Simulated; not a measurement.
# Er2SO2 (P-3m1): single point with PBE

Aim: the single point of Er2SO2 with PBE.

Program: an electronic-structure code. These are calculated values, not measurements. Logs are shortened: lines on timing, memory, paths and dates and some standing lists are left out, and cuts for length are marked.

## (1) The structure

Symmetry: P-3m1, No. 164, trigonal system. The conventional cell has a = 3.738 Å, b = 3.738 Å, c = 6.522 Å, α = 90.00°, β = 90.00°, γ = 120.00°. Er (site symmetry 3m) has 4 O at 2.23 to 2.25 Å as nearest neighbours. Around S (site symmetry -3m) lie 6 Er at 2.84 Å and 6 O at 3.24 Å. Around O (site symmetry 3m) lie 4 Er at 2.23 to 2.25 Å.

The cell comes from a database or a generator and needn't be the stable form of this composition.

## (2) Single point, PBE, collinear spin, ferromagnetic start

input.yaml

```yaml
crystal:
  lattice:
    - [3.7380361236, 0.0, 0.0]
    - [-1.8690180618, 3.2372342433, 0.0]
    - [0.0, 0.0, 6.52200321]
  atoms:
    - { symbol: Er, position: [0.3333333333, 0.6666666667, 0.28356601], spin: 4.5 }
    - { symbol: Er, position: [0.6666666667, 0.3333333333, 0.71643399], spin: 4.5 }
    - { symbol: S, position: [0.0, 0.0, 0.0] }
    - { symbol: O, position: [0.3333333333, 0.6666666667, 0.6291913] }
    - { symbol: O, position: [0.6666666667, 0.3333333333, 0.3708087] }
hamiltonian:
  xc: pbe
  pseudopotentials: { kind: paw }
magnetization:
  spin_polarized: true
kpoints:
  mp_grid: { grid: [8, 8, 4] }
scf:
  occupations: { method: fermi_dirac, width: 0.05 }
output:
  forces: true
  stress: true
  eigenvalues: true
```

Potentials or basis: built-in PAW.

On the command line:

```console
dft run input.yaml --threads 2 --pin off --max-ram 5120MiB --backend cpu --events-out ev --progress --plain --runs-dir out
```

Standard output:

```text
Warning: where an SCF of this run starts from atoms to list the orders of its open shells, Er (sites 0, 1, from 0) starts with 2.52 μB on its 4f shell and 0.52 μB on its 5d shell, in the place of the 4.50 μB that the deck gives it: its open shells can hold no more by Hund's first rule. To start from spheres of the given moment, type scf.initial_density.shell_occupations: []
Warning: RAYON_NUM_THREADS=2 ignored (pool sized by the plan → 2); use --threads N
Engine: dft, aarch64-unknown-linux-gnu
Pseudopotentials: kind: paw
Pseudopotential: Er, paw, valence charge 22, recommended cutoff 420 eV (normal), Er.paw
Pseudopotential: S, paw, valence charge 6, recommended cutoff 420 eV (normal), S.paw
Pseudopotential: O, paw, valence charge 6, recommended cutoff 420 eV (normal), O.paw
Functional definition: PBE
  parameter kappa = 0.804
  parameter beta = 0.06672455060314922
  exchange = pbe_x(kappa = kappa, mu = beta*pi^2/3)
  correlation = pbe_c(beta = beta)
Crystal: 5 atoms, lattice volume = 78.922 Å³
Basis set: ecut = 420 eV, 1581 PW (Γ), exchange–correlation on 50×50×90 points (8 copies of the dense FFT grid, shifted against one another)
Bands: 43, of which v1, the nominal top of the filled ones, is band 31 counted from 1 (30 counted from 0)
Symmetry: 12 space group operations
Space group: P-3m1 (ITA 164), of the structure as read, at distance tolerance 4.3e-5 Å
Magnetic group: BNS 164.85 (UNI 1315), of the structure as read, at distance tolerance 4.3e-5 Å
k-points: 35 of 256
Non-local potential: Er, projectors of the file, l = 0: 3, l = 1: 2, l = 2: 2, l = 3: 3
Non-local potential: S, projectors of the file, l = 0: 2, l = 1: 2, l = 2: 2
Non-local potential: O, projectors of the file, l = 0: 2, l = 1: 2, l = 2: 1
PAW form: soft (Blöchl's): semilocal exchange-correlation on the pseudo side does not see the compensation charge
PAW one-centre angular grid: Er, 590 points (default); XC on 64 Gauss nodes
PAW one-centre angular grid: S, 110 points (default); XC on 64 Gauss nodes
PAW one-centre angular grid: O, 110 points (default); XC on 64 Gauss nodes
Initial density: superposition of atomic densities (chi_scale 0.1, normalization cell, long waves kept (reshape's long-wave potential 0.28 eV rms))
Starting moments: Σ|m| = 9 μB on 2 of 5 sites
Initial wavefunctions: pseudopotential atomic-orbital guess
Functional: x = pbe(κ = 0.804, μ = 0.2195149727645171), c = pbe(β = 0.06672455060314922)
SCF iter   1: F=—  HF=-26221.320575 eV  |F-HF|=—  |Δ(HF+E_count)|=         —  Δρ=5.76e-2 (↑4.20e-2 ↓5.76e-2)  dr2=9.94e0  dr2_m=2.09e-1  M=5.965 μB ∫|m|=5.965 μB  β_m=0.30  ethr=3.10e-3  ⟨swp⟩=6.0  Hψ=11353  notcnv=0
Mixer restart at iter 1: flushing history
preconditioner: auto → Kerker (q_TF=auto, 2.621 Å⁻¹)  [metal: Δε(μ)=0.005 eV  Ē_g=12.294 eV  σ=0.050 eV  W_gap=0.02  n_scr=22 (ndim 8)  ℏωp=31.8 eV  f_vac=0.000  D(μ)=19.52/eV (n_scr^D=384)]
spin=Collinear: Kerker preconditioning applied to the charge; magnetization (m = ρ↑ − ρ↓) channel mixes plain (no charge-response kernel on spin).
SCF iter   2: F=—  HF=-26220.120114 eV  |F-HF|=—  |Δ(HF+E_count)|=    1.20e0  Δρ=2.98e-2 (↑2.37e-2 ↓2.98e-2)  dr2=3.02e0  dr2_m=1.65e-1  M=5.999 μB ∫|m|=5.999 μB  β_m=0.42  ethr=3.10e-3  ⟨swp⟩=3.0  Hψ=6016  notcnv=0  defer=228
SCF iter   3: F=—  HF=-26219.904810 eV  |F-HF|=—  |Δ(HF+E_count)|=   2.15e-1  Δρ=1.44e-2 (↑1.44e-2 ↓1.38e-2)  dr2=1.03e0  dr2_m=5.82e-2  M=6.000 μB ∫|m|=6.002 μB  β_m=0.56  ethr=3.10e-3  ⟨swp⟩=3.4  Hψ=5265  notcnv=0  defer=227
SCF iter   4: F=—  HF=-26220.236216 eV  |F-HF|=—  |Δ(HF+E_count)|=   3.31e-1  Δρ=1.74e-2 (↑6.99e-3 ↓1.74e-2)  dr2=5.78e-1  dr2_m=2.86e-2  M=6.000 μB ∫|m|=6.035 μB  β_m=0.53  ethr=1.66e-3  ⟨swp⟩=3.5  Hψ=6203  notcnv=0  defer=227
SCF iter   5: F=—  HF=-26219.917813 eV  |F-HF|=—  |Δ(HF+E_count)|=   3.18e-1  Δρ=8.49e-3 (↑4.67e-3 ↓8.49e-3)  dr2=2.10e-1  dr2_m=9.27e-3  M=6.000 μB ∫|m|=6.056 μB  β_m=0.77  ethr=9.32e-4  ⟨swp⟩=3.0  Hψ=5315  notcnv=0  defer=231
SCF iter   6: F=—  HF=-26219.782627 eV  |F-HF|=—  |Δ(HF+E_count)|=         —  Δρ=2.98e-3 (↑2.98e-3 ↓2.26e-3)  dr2=4.17e-2  dr2_m=1.19e-3  M=6.000 μB ∫|m|=6.044 μB  β_m=0.77  ethr=3.39e-4  ⟨swp⟩=3.5  Hψ=6245  notcnv=0  defer=231
Mixer restart at iter 6: flushing history
SCF iter   7: F=—  HF=-26219.802977 eV  |F-HF|=—  |Δ(HF+E_count)|=   2.03e-2  Δρ=3.23e-3 (↑2.00e-3 ↓3.23e-3)  dr2=2.15e-2  dr2_m=5.08e-4  M=6.000 μB ∫|m|=6.037 μB  β_m=0.74  ethr=6.73e-5  ⟨swp⟩=2.5  Hψ=6411  notcnv=0  defer=222
SCF iter   8: F=—  HF=-26219.792654 eV  |F-HF|=—  |Δ(HF+E_count)|=   1.03e-2  Δρ=1.13e-3 (↑1.13e-3 ↓8.29e-4)  dr2=1.01e-2  dr2_m=1.88e-4  M=6.000 μB ∫|m|=6.035 μB  β_m=0.49  ethr=3.47e-5  ⟨swp⟩=2.1  Hψ=5774  notcnv=0  defer=222
SCF iter   9: F=—  HF=-26219.797196 eV  |F-HF|=—  |Δ(HF+E_count)|=   4.54e-3  Δρ=1.58e-3 (↑5.65e-4 ↓1.58e-3)  dr2=5.04e-3  dr2_m=3.39e-4  M=6.000 μB ∫|m|=6.032 μB  β_m=0.84  ethr=1.63e-5  ⟨swp⟩=2.3  Hψ=6165  notcnv=0  defer=222
SCF iter  10: F=—  HF=-26219.796870 eV  |F-HF|=—  |Δ(HF+E_count)|=         —  Δρ=2.14e-2 (↑6.11e-4 ↓2.14e-2)  dr2=9.37e-2  dr2_m=8.29e-2  M=5.999 μB ∫|m|=6.027 μB  β_m=0.84  ethr=8.13e-6  ⟨swp⟩=2.0  Hψ=5764  notcnv=0  defer=222
Mixer restart at iter 10: flushing history
[... 86 lines left out ...]
Initial wavefunctions: those read from a saved state, or passed on in memory by an earlier step or the calling program
iter 1 solved again at ethr=1.40e-11 eV; its pass at ethr=1.61e-6 eV (dr2=8.68e-9 eV) is discarded
SCF iter   1: F=—  HF=-26221.079956 eV  |F-HF|=—  |Δ(HF+E_count)|=         —  Δρ=4.78e-6 (↑1.25e-6 ↓4.78e-6)  dr2=8.68e-9  dr2_m=3.68e-9  M=5.999 μB ∫|m|=6.012 μB  ethr=1.40e-11  ⟨swp⟩=1.0  Hψ=58282  notcnv=0
preconditioner: auto → Resta (q_TF=auto, 2.621 Å⁻¹)  ε∞=7.3  [insulator: Δε(μ)=0.486 eV  Ē_g=12.657 eV  σ=0.050 eV  W_gap=0.96  n_scr=22 (ndim 8)  ℏωp=31.8 eV  f_vac=0.030  D(μ)=0.04/eV (n_scr^D=0)  ε∞_Penn≈7.3]
spin=Collinear: Resta preconditioning applied to the charge; magnetization (m = ρ↑ − ρ↓) channel mixes plain (no charge-response kernel on spin).
SCF iter   2: F=—  HF=-26221.079918 eV  |F-HF|=—  |Δ(HF+E_count)|=   3.78e-5  Δρ=9.84e-5 (↑5.74e-5 ↓9.84e-5)  dr2=7.51e-6  dr2_m=2.60e-6  M=5.999 μB ∫|m|=6.012 μB  ethr=1.61e-6  ⟨swp⟩=1.9  Hψ=42290  notcnv=0
SCF iter   3: F=—  HF=-26221.079955 eV  |F-HF|=—  |Δ(HF+E_count)|=   3.63e-5  Δρ=2.37e-5 (↑1.96e-5 ↓2.37e-5)  dr2=1.34e-6  dr2_m=3.18e-8  M=5.999 μB ∫|m|=6.012 μB  ethr=3.98e-8  ⟨swp⟩=1.8  Hψ=32061  notcnv=0
SCF iter   4: F=-26221.079964 eV  HF=-26221.079964 eV  |F-HF|=3.02e-8  |Δ(HF+E_count)|=   9.86e-6  Δρ=4.78e-6 (↑2.70e-6 ↓4.78e-6)  dr2=2.50e-8  dr2_m=4.79e-9  M=5.999 μB ∫|m|=6.012 μB  ethr=1.61e-10  ⟨swp⟩=3.0  Hψ=39631  notcnv=0
an SCF along what the orbitals of the run's state read of its open shells (or to have them read: on a GPU, or by another smearing), with 11 of the crystal's symmetry operations given up (132 k-points in place of 35), reached no lower state that the run goes on to. This is no proof of a minimum
SCF converged after 56 iterations
Magnetization: 5.9988 μB (33.9994 up, 28.0006 down)
Absolute magnetization: 6.0031 μB (∫|ρ↑−ρ↓|, with the PAW one-centre terms)
Spin contamination: 0.0053 ħ² per cell (⟨S²⟩ above its minimum at these occupations)
Per-site moments (μB) at R_I (Å): [(2.8589103142801875, 0.9206604240126195), (2.858920650644336, 0.9206604240126195), (0.07377383765507181, 1.1723992055812735), (0.05358176015364407, 0.9206604240126195), (0.05358122972882852, 0.9206604240126195)]
Free energy (F): -26221.079956 eV
Harris-Foulkes:  -26221.079956 eV  (|F-HF|=7.20e-8)
Internal energy: -26221.079132 eV  (E = F + TS)
E sigma→0 (E₀):  -26221.079544 eV
Entropy (-TS):   -0.000824 eV (-0.165 meV/atom)
Fermi energy:    12.133710 eV
--- Per-component energies (eV) ---
  E_band       = 102.352943
  E_kinetic    = 1236.774319
  E_local      = -9919.219406  (includes V_loc(G=0)·N_el)
  E_nonlocal   = 1417.649394
  E_hartree    = 4207.361077
  E_xc         = -649.066673
  E_vxc        = -750.034203  (∫ρ·V_xc dr)
  E_paw        = -15145.392928  (= ΣΔE_a)
  E_vpaw       = -297.548675  (= ΣTr[D̂ρ^β])
  E_aug_tail   = 0.004884  (compensation charges beyond the density's cutoff)
  E_ewald      = -7369.189800
  E_smearing   = -0.000824  (= −TS)
  E_closure    = 0.000000  (closes the sum)
  Σ components = -26221.079956   (vs F -26221.079956, Δ=0.00e0)
--- Forces (eV/Å), atoms counted from 1 ---
  atom   1  Er     0.01754702     0.00133331    -0.40700938
  atom   2  Er     0.01755272    -0.00133693     0.40699722
  atom   3  S     -0.03598112     0.00000174     0.00001849
  atom   4  O      0.00043641     0.01871644     0.00199299
  atom   5  O      0.00044334    -0.01871507    -0.00198238
  max |Σ_I F_I| component: 1.69e-5 eV/Å
--- Stress (GPa, compression-positive) ---
        4.790917      -0.000014      -0.000022
       -0.000018       4.571207       0.062597
       -0.000027       0.063691       4.437103
  P = ⅓ Tr σ = 4.5997 GPa (45.997 kbar)
--- Band table (eV; the first three rows and the last of 264) ---
  k-point 0 ↑: bands = ["-36.9150", "-36.8886", "-11.3069", "-10.6993", "-10.6986", "-10.6372", "-10.6287", "-10.6275", "-5.1842", "-5.0426", "0.5061", "7.9713", "8.1004", "8.1226", "8.1568", "8.4005", "8.4837", "8.7896", "8.8210", "8.9540", "8.9566", "9.0384", "9.3232", "9.7222", "9.7238", "9.7681", "9.7939", "9.8068", "9.8418", "9.9260", "9.9346", "11.5842", "11.8657", "11.8866", "15.2396", "16.5446", "16.5460", "16.8667", "18.4393", "18.4418", "18.5663", "19.3685", "19.3754"]
  k-point 1 ↑: bands = ["-36.9143", "-36.8893", "-11.2785", "-10.6982", "-10.6979", "-10.6748", "-10.6302", "-10.6289", "-5.1484", "-5.0439", "0.4431", "7.9357", "8.0613", "8.0787", "8.3269", "8.4163", "8.5143", "8.7723", "8.8147", "8.9030", "8.9713", "9.0501", "9.4577", "9.6889", "9.7605", "9.7689", "9.7943", "9.8345", "9.8599", "9.9203", "9.9676", "11.1682", "11.9098", "11.9283", "15.5521", "16.7500", "16.7513", "17.0724", "18.0229", "18.0252", "18.5042", "19.3188", "19.3262"]
  k-point 2 ↑: bands = ["-36.9135", "-36.8900", "-11.2461", "-10.7202", "-10.6964", "-10.6939", "-10.6316", "-10.6303", "-5.1096", "-5.0478", "0.3805", "7.9143", "8.0265", "8.0415", "8.4261", "8.4747", "8.5928", "8.7116", "8.8107", "8.9025", "8.9113", "9.1000", "9.5909", "9.6370", "9.7560", "9.7831", "9.7995", "9.8286", "9.9032", "9.9079", "10.3643", "10.4536", "11.9570", "11.9732", "15.9709", "16.9937", "17.0584", "17.0595", "17.6014", "17.6034", "18.6815", "19.1776", "19.1858"]
  k-point 131 ↓: bands = ["-35.6238", "-35.6149", "-10.6975", "-10.6252", "-9.9286", "-9.8994", "-9.8283", "-9.8157", "-4.2741", "-4.2429", "1.0011", "7.1335", "8.7460", "8.7679", "8.8583", "9.1464", "9.8619", "10.0166", "10.4546", "10.5985", "11.1489", "11.1850", "11.2182", "11.2765", "11.3746", "11.4570", "11.4764", "11.5567", "12.4982", "12.5161", "12.5758", "12.6309", "12.6389", "12.8082", "16.6498", "16.6581", "17.7955", "18.3183", "18.5773", "19.3223", "19.7132", "19.8169", "20.9215"]
```

Run time: 11 min. Hardware: 2 threads of Arm Neoverse V1, shared host; peak memory 2.2 GiB.

Results:

```yaml
Free_energy: -26221.0800 eV
Pressure: 4.6 GPa
Band_gap_on_the_k_mesh: 0.49 eV, direct
Net_moment: 6.00 μB per cell
Absolute_moment: 6.00 μB per cell
Site_moments: Er +2.86; S +0.07; O +0.05 μB
```

Stress tensor (GPa, compression positive):
```
4.79 0.00 0.00
0.00 4.57 0.06
0.00 0.06 4.44
```

Caveat: the magnetic or orbital state may not be the lowest; the pressure holds a Pulay correction of +0.3 GPa for the finite cutoff; spin-orbit coupling is left out, which moves the levels of the heavy elements; without U or exact exchange the f levels are misplaced, which can close gaps and shift moments and volumes.
